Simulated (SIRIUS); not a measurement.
ZrS2: single point with PBEsol

Crystal: ZrS2.

```
Zr S
1.0
     3.69138    0.00000    0.00000
    -1.84569    3.19683    0.00000
     0.00000    0.00000    6.04108
Zr S
1 2
Direct
  0.00233 0.00147 0.00065
  0.32714 0.66818 0.24361
  0.67227 0.34663 0.75504
```

The cell is a database's computed one.

The cell isn't the ideal one: atoms moved at random, drawn with an rms of 0.05 Å.

| Quantity | Value |
| --- | --- |
| Program | SIRIUS 7.10.0 |
| Task | single point |
| Functional | PBEsol |
| Potentials or basis | PseudoDojo 0.4.1 PBEsol standard (scalar relativistic) |
| Cutoff | 915 eV |
| Density cutoff | 3659 eV |
| k mesh | 8 × 8 × 5 |
| Occupations | fermi-dirac, width 0.05 eV |
| Spin | no spin polarisation |
| Libxc names | ["XC_GGA_X_PBE_SOL", "XC_GGA_C_PBE_SOL"] |
| Energy tol | 1e-08 Ha |
| Density tol | 1e-06 |
| Mixer | anderson |
| Mixing beta | 0.7 |
| Max scf | 100 |
| Radial cutoff for the potentials' integrals | 6.5 bohr |

The pressure is -4.3 GPa. The largest force is 0.604 eV/Å and the band gap on the k mesh is 0.87 eV.

Forces in eV/Å, atoms in the order of the input:
```
Zr  -0.041  0.043 -0.101
S    0.091  0.094 -0.486
S   -0.050 -0.137  0.586
```

Stress tensor (GPa, compression positive):
```
-4.77 -0.14  0.46
-0.14 -4.37  0.76
 0.46  0.76 -3.87
```

It took 6.1 min on 1 thread of Arm Neoverse V1 (shared host), peak memory 1.7 GiB.

Caveat: an odd mesh through Γ misses points on the zone boundary, where band edges often lie.
